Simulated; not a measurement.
## ZrHg: strain and displacement

```
Zr Hg
1.0
     3.14700    0.00000    0.00000
     0.00000    3.14700    0.00000
     0.00000    0.00000    4.17000
Zr Hg
1 1
Direct
  0.50000 0.50000 0.50000
  0.00000 0.00000 0.00000
```

Atoms are numbered in the order listed.

Conventional cell: a = 3.147 Å, b = 3.147 Å, c = 4.170 Å, α = 90.00°, β = 90.00°, γ = 90.00°. Around Zr (atom 1) lie 8 Hg at 3.05 Å and 4 Zr at 3.15 Å. Around Hg (atom 2) lie 8 Zr at 3.05 Å and 4 Hg at 3.15 Å.

The cell is COD entry 1522699, as deposited and not checked against the literature; nothing was relaxed.

Spin–orbit coupling is left out, though it moves levels of the heavy atoms by tenths of an eV or more.

Level of theory: DFT, PBEsol, all-electron LAPW, scalar-relativistic.

Sampling and basis: a Γ-centred 13×13×10 k mesh, Fermi–Dirac smearing of 0.03 eV, basis error target 0.5 meV/atom, no spin polarisation.

The unchanged cell is at -0.63 GPa.

In a metal, stresses and small energies carry noise from the k mesh.

x, y and z are the Cartesian axes of the cell as listed; fractional coordinates follow a strain, and an engineering shear is twice the off-diagonal strain component.

Q: One change gave: energy change +1 meV/atom; stress change (xx, yy, zz, yz, xz, xy) 0.02, 0.02, 0.06, -0.73, -0.73, -0.25 GPa, compression positive. Which change was it?
A. equal xy, yz and zx engineering shear strains of +2 %
B. equal xy, yz and zx engineering shear strains of -2 %
C. equal xy, yz and zx engineering shear strains of +1 %
D. equal xy, yz and zx engineering shear strains of -1 %

A: C. For equal xy, yz and zx engineering shear strains of -2 %: energy change +5 meV/atom; stress change (xx, yy, zz, yz, xz, xy) 0.11, 0.11, 0.20, 1.58, 1.58, 0.64 GPa, compression positive. For equal xy, yz and zx engineering shear strains of -1 %: energy change +1 meV/atom; stress change (xx, yy, zz, yz, xz, xy) 0.03, 0.03, 0.06, 0.77, 0.77, 0.28 GPa, compression positive. For equal xy, yz and zx engineering shear strains of +2 %: energy change +4 meV/atom; stress change (xx, yy, zz, yz, xz, xy) 0.11, 0.11, 0.20, -1.44, -1.44, -0.50 GPa, compression positive.

Time and hardware: 5 timed runs behind this (inputs of 2 atoms) took 81 s to 3.4 min of wall time each (median 3.2 min), on one thread of Arm Neoverse V1 or Intel Xeon Platinum 8259CL (Skylake/Cascade Lake). Launch command: `dft run input.yaml --threads 1 --pin off --max-ram 3072MiB --backend cpu --events-out ev --progress --plain --runs-dir out`. The hosts were shared, so the times are rough. The program was a development build.
